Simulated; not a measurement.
The system is ZrSeS.

```
CELL_PARAMETERS angstrom
3.75002 0.00000 0.00000
-1.87501 3.24762 0.00000
0.00000 0.00000 6.23482
ATOMIC_POSITIONS crystal
Zr 0.00000 0.00000 0.01251
Se 0.66667 0.33333 0.75338
S 0.33333 0.66667 0.23411
```

The cell comes from a database or a generator and needn't be the stable form of this composition.

Base run:

* Program: an electronic-structure code
* Functional: PBEsol
* Potentials or basis: all-electron LAPW, scalar-relativistic
* Cutoff: 213 eV (chosen from the basis error)
* Basis error allowed: 0.002 eV/atom
* k mesh: 8 × 8 × 5
* Occupations: fermi-dirac, width 0.05 eV
* Spin: no spin polarisation
* Hubbard terms: Zr d U = 6 eV

Its results: band gap on the k mesh 1.80 eV, indirect (least direct gap 2.44 eV); pressure 3.0 GPa; largest force 0.310 eV/Å.

Problem. The run is repeated on the same cell with these changes: hubbard terms from Zr d U = 6 eV to Zr d U = 2 eV. What comes out?

Solution. Band gap on the k mesh 0.93 eV, indirect (least direct gap 1.52 eV); pressure -0.8 GPa; largest force 0.038 eV/Å.

Caveats: U is the effective U less J, on atomic orbitals that reach past the spheres; an odd mesh through Γ misses points on the zone boundary, where band edges often lie; this functional lacks dispersion, which binds the layers, so the pressure and a relaxed spacing across them are unreliable.

Of two timed runs behind this (inputs of 3 atoms), the shorter took 27 s of wall time and the longer 28 s, on 2 threads of Intel Xeon Platinum 8259CL (Skylake/Cascade Lake). Launch command: `dft run input.yaml --threads 2 --pin off --max-ram 8192MiB --backend cpu --events-out ev --progress --plain --runs-dir out`. The hosts were shared, so the times are rough. The program was a development build.
